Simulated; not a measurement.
## HfCo under pressure: fit and missing row

HfCo, Pm-3m, a = 3.168 Å. The structure is a COD entry; whether it is the stable form wasn't checked. The program: r2SCAN, PAW, 500 eV, Γ-centred 14×14×14 mesh on 2 atoms, Gaussian smearing 0.10 eV; collinear spin, largest moment 1.4 μB. Cell and atoms are relaxed at each pressure, and no other structure is tried, so the rows at high pressure may lie past a change of phase.

```
V (Å³/atom) P (GPa)
          ?    89.99
     12.847    49.99
     14.002    25.00
     14.840    12.00
     15.500     4.04
     15.798     1.00
     15.903     0.00
     16.011    -1.00
```

**Question.** Take V0 = 15.903 Å³/atom, fit the third-order Birch–Murnaghan form to the other rows, and predict the missing volume.

**Answer.** With the Eulerian strain f = ½[(V0/V)^(2/3) − 1] and y = P/[3f(1 + 2f)^(5/2)], the form is the line y = B0 + 1.5 B0 (B0′ − 4) f. Rows (f, y): 0.07644, 152.7; 0.04429, 152.2; 0.02360, 151.0; 0.00863, 149.5; 0.00221, 149.2; -0.00225, 149.8. Means f = 0.02549, y = 150.73; Σ(Δf)² = 0.004549, ΣΔfΔy = 0.2097; the slope is their ratio. y = 149.6 + 46.09 f GPa, so B0 = 149.6 GPa and B0′ = 4 + 2 × (46.09)/(3 × 149.6) = 4.21. P = 89.99 GPa is met at f = 0.11528 (y = 154.91), so V = V0 (1 + 2f)^(−3/2) = 11.650 Å³/atom. The run gave 11.594 Å³/atom, so the fit is 0.056 Å³/atom too high, 1.3 % of the span of the series, against an rms of 0.003 Å³/atom on the fitted rows. The row lies outside the fitted range. The points of y bend away from a line: a fourth-order term fitted to them gives P = 90.93 GPa at this row's volume (the line 92.33, the run 89.99).

The state reached may not be the lowest one. Spin–orbit coupling is left out, which can shift energies with elements as heavy as these.

Cost: 8 of the runs behind this (inputs of 2 atoms) needed 2.3 to 4.7 min of wall time each (median 4 min), on one thread of Arm Neoverse N1 or Arm Neoverse V1. Among them: r2SCAN cell relaxation, 2.6 min. Launch command: `dft run input.yaml --threads 1 --pin off --max-ram 2560MiB --backend cpu --events-out ev --progress --plain --runs-dir out`. The hosts were shared with other jobs. The program was a development build.
